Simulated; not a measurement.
## HfN under changes of volume

One of the cells (14.793 Å³/atom); the others are scaled copies at fixed shape and fractional positions:

```
CELL_PARAMETERS angstrom
0.00000 2.45482 2.45482
2.45482 0.00000 2.45482
2.45482 2.45482 0.00000
ATOMIC_POSITIONS crystal
Hf 0.00000 0.00000 0.00000
N 0.25000 0.25000 0.25000
```

The cell comes from a database or a generator and needn't be the stable form of this composition.

| Property | Result |
| --- | --- |
| Program | unnamed code |
| Functional | r2SCAN |
| Potentials or basis | all-electron LAPW, scalar-relativistic |
| Cutoff | 392 eV (chosen from the basis error) |
| Basis error allowed | 0.001 eV/atom |
| k mesh | 9 × 9 × 9 |
| Occupations | fermi-dirac, width 0.05 eV |
| Spin | no spin polarisation |

```tsv
volume (Å³/atom)	energy over the lowest point (meV/atom)	pressure (GPa)
13.906	23.54	11.4
14.201	?	?
14.497	0.00	1.8
14.793	0.61	-2.2
15.089	8.29	-5.9
15.385	22.35	-9.2
15.681	42.23	-12.2
```

What does the run at 14.201 Å³/atom give?

Energy over the lowest point 7.33 meV/atom; pressure 6.3 GPa.

Worked out: A Birch-Murnaghan fit of order 3 (a polynomial in V^(-2/3)) to the other rows has its minimum at 14.62 Å³/atom with B0 = V·E''(V) = 203 GPa and B' = 4.3. It gives 7.39 meV/atom at 14.201 Å³/atom, against the run's 7.33, and -dE/dV = 6.3 GPa, against 6.3.

Energies are extrapolated to zero smearing.

The runs don't all hold the same shells in valence.

Run times: 7 timed runs behind this (r2SCAN single point; inputs of 2 atoms) needed 33 to 39 s of wall time each (median 38 s), on one thread of Arm Neoverse V1. Launch command: `dft run input.yaml --threads 1 --pin off --max-ram 3072MiB --backend cpu --events-out ev --progress --plain --runs-dir out`. The hosts were shared, so the times are rough. The program was a development build.
